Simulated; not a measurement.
## CsHgCl3: ³⁷Cl nuclear quadrupole resonance

Cell: an entry of the Crystallography Open Database (COD), whose atoms a relaxation with PBE at fixed cell left in place.

```cif
data_structure
_symmetry_space_group_name_H-M 'P 1'
_symmetry_Int_Tables_number 1
_cell_length_a 5.4400
_cell_length_b 5.4400
_cell_length_c 5.4400
_cell_angle_alpha 90.000
_cell_angle_beta 90.000
_cell_angle_gamma 90.000
_cell_volume 160.99
loop_
_atom_site_label
_atom_site_type_symbol
_atom_site_fract_x
_atom_site_fract_y
_atom_site_fract_z
_atom_site_occupancy
Cs1 Cs 0.00000 0.00000 0.00000 1
Hg2 Hg 0.50000 0.50000 0.50000 1
Cl3 Cl 0.00000 0.50000 0.50000 1
Cl4 Cl 0.50000 0.00000 0.50000 1
Cl5 Cl 0.50000 0.50000 0.00000 1
```

Atoms are numbered from 1 in the order listed; like atoms form one site, named after its first atom.

Computed with an electronic-structure code: DFT, PBE, plane waves and PAW, scalar-relativistic, 420 eV cutoff, Γ-centred 5×5×5 k-points, Fermi–Dirac smearing 0.02 eV.

³⁷Cl: I = 3/2, Q = -63.93 mb (year-2017 value). Static lattice, zero field.

(1) Predict the zero-field ³⁷Cl lines of each site.

(2) And for 35Cl (I = 3/2, Q = -81.12 mb) on Cl?

Answers

(1) For I = 3/2 there is one line, ν = (|C_Q|/2)(1 + η²/3)^½.

```
site    atoms  V_zz (10²¹ V/m²)  C_Q (MHz)     η  line frequencies (MHz)
  Cl  3, 4, 5             19.21      -29.7  0.00                    14.8
```

(2) C_Q scales with Q to -37.7 MHz, with lines at 18.8 MHz.

An axis of threefold or higher order runs through Cl, so V_zz lies along it and η is zero.

The run finds no gap above 0.1 eV (a metal, or nearly one), so the gradients can move by 10 % or more with the k-mesh. Without spin–orbit coupling the gradients at and beside Hg can be off by some per cent, at some sites by more. Semilocal functionals make gaps too small and can close them, so the real compound need not be a metal.

The run behind this (5 atoms in its input) took 7.5 s (wall time) on one thread of Arm Neoverse V1. Command: `dft run input.yaml --threads 1 --pin off --max-ram 2560MiB --backend cpu --events-out ev --progress --plain --runs-dir out`. The host was shared, so the time is rough. The program was a development build.
